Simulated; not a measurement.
# LiCr4GaS8 (F-43m): which magnetic order lies lowest

An exercise on one series of results from a longer session: the logs are not shown, and one member is left open.

Method: DFT PBE, scalar-relativistic, plane waves, PAW.

## Starting point

It takes space group F-43m (No. 216, cubic). The conventional cell has a = 10.059 Å, b = 10.059 Å, c = 10.059 Å, α = 90.00°, β = 90.00°, γ = 90.00°. Li (site symmetry -43m) has 4 S at 2.38 Å as nearest neighbours. Cr (site symmetry 3m) is surrounded by 6 S at 2.36 to 2.47 Å. Around Ga (site symmetry -43m) lie 4 S at 2.35 Å. S (site symmetry 3m) is surrounded by 3 Cr at 2.36 Å and 1 Li at 2.38 Å. Around S (site symmetry 3m) lie 1 Ga at 2.35 Å and 3 Cr at 2.47 Å.

As a file:

```cif
data_structure
_symmetry_space_group_name_H-M 'P 1'
_symmetry_Int_Tables_number 1
_cell_length_a 7.1131
_cell_length_b 7.1131
_cell_length_c 7.1131
_cell_angle_alpha 60.000
_cell_angle_beta 60.000
_cell_angle_gamma 60.000
_cell_volume 254.49
loop_
_atom_site_label
_atom_site_type_symbol
_atom_site_fract_x
_atom_site_fract_y
_atom_site_fract_z
_atom_site_occupancy
Li1 Li 0.00000 0.00000 0.00000 1
Cr1 Cr 0.62914 0.11258 0.62914 1
Cr2 Cr 0.62914 0.62914 0.62914 1
Cr3 Cr 0.11258 0.62914 0.62914 1
Cr4 Cr 0.62914 0.62914 0.11258 1
Ga1 Ga 0.25000 0.25000 0.25000 1
S1 S 0.86333 0.41001 0.86333 1
S2 S 0.86333 0.86333 0.86333 1
S3 S 0.41001 0.86333 0.86333 1
S4 S 0.86333 0.86333 0.41001 1
S5 S 0.38471 0.84586 0.38471 1
S6 S 0.38471 0.38471 0.38471 1
S7 S 0.84586 0.38471 0.38471 1
S8 S 0.38471 0.38471 0.84586 1
```

This cell comes from an earlier session at PBE: 18.178 Å³/atom at 0.02 GPa, on a 4×4×4 mesh.

The first run:

The input, input.yaml:

```yaml
crystal:
  lattice:
    - [0.0, 5.0297316178, 5.0297316178]
    - [5.0297316178, 0.0, 5.0297316178]
    - [5.0297316178, 5.0297316178, 0.0]
  atoms:
    - { symbol: Li, position: [0.0, 0.0, 0.0] }
    - { symbol: Cr, position: [0.6291414919, 0.1125755243, 0.6291414919], spin: 3.0 }
    - { symbol: Cr, position: [0.6291414919, 0.6291414919, 0.6291414919], spin: 3.0 }
    - { symbol: Cr, position: [0.1125755243, 0.6291414919, 0.6291414919], spin: 3.0 }
    - { symbol: Cr, position: [0.6291414919, 0.6291414919, 0.1125755243], spin: -3.0 }
    - { symbol: Ga, position: [0.25, 0.25, 0.25] }
    - { symbol: S, position: [0.863331011, 0.4100069671, 0.863331011] }
    - { symbol: S, position: [0.863331011, 0.863331011, 0.863331011] }
    - { symbol: S, position: [0.4100069671, 0.863331011, 0.863331011] }
    - { symbol: S, position: [0.863331011, 0.863331011, 0.4100069671] }
    - { symbol: S, position: [0.3847142434, 0.8458572697, 0.3847142434] }
    - { symbol: S, position: [0.3847142434, 0.3847142434, 0.3847142434] }
    - { symbol: S, position: [0.8458572697, 0.3847142434, 0.3847142434] }
    - { symbol: S, position: [0.3847142434, 0.3847142434, 0.8458572697] }
basis:
  ecutwfc: 420
  ecutrho_ratio: 4
kpoints:
  mp_grid: { grid: [4, 4, 4] }
hamiltonian:
  xc: pbe
scf:
  occupations: { method: gaussian, width: 0.05 }
  lower_state_search: "off"
output:
  forces: true
  stress: true
  eigenvalues: true
  populations: true
magnetization:
  spin_polarized: true
```

Launch:

```sh
> dft run input.yaml --threads 4 --pin off --max-ram 10240MiB --backend cpu --events-out ev --progress --plain --runs-dir out
```

Steps of the session up to this table: Ferrimagnetic, in the cell as typed; Antiferromagnetic, in the cell as typed; No spin polarisation.

One table of the session follows, with a row left open; its other results are not shown here.

```
                                  order  above the lowest (meV/atom)  largest moment (μB)  pressure (GPa)  gap on the mesh (eV)
                          ferromagnetic                          0.0                 2.66             0.0                  0.00
    ferrimagnetic, in the cell as typed                          4.0                 2.60            -0.4                  0.32
antiferromagnetic, in the cell as typed                            ?                    ?               ?                     ?
                   no spin polarisation                        352.7                 0.00            -6.4                  0.00
```

Estimate the missing values for antiferromagnetic, in the cell as typed.

**Answer.** above the lowest (meV/atom): 5.5; largest moment (μB): 2.55; pressure (GPa): -0.5; gap on the mesh (eV): 0.63. In the column «above the lowest (meV/atom)» it lies between ferrimagnetic, in the cell as typed (4.0) and no spin polarisation (352.7).

The first row is the run of the earlier session that started with parallel moments (-1766.1901 eV/atom).

To keep in mind: Only these orders were tried, at zero temperature; the one found in experiment may not be among them.

Wall times with 14 atoms in the input, where recorded: PBE single point (3 runs), 4.2 to 29 s each; PBE cell relaxation, 46 s. They ran on 4 threads of Arm Neoverse V1. Each time covers all that its run computed. The hosts were shared with other jobs. The program was a development build.
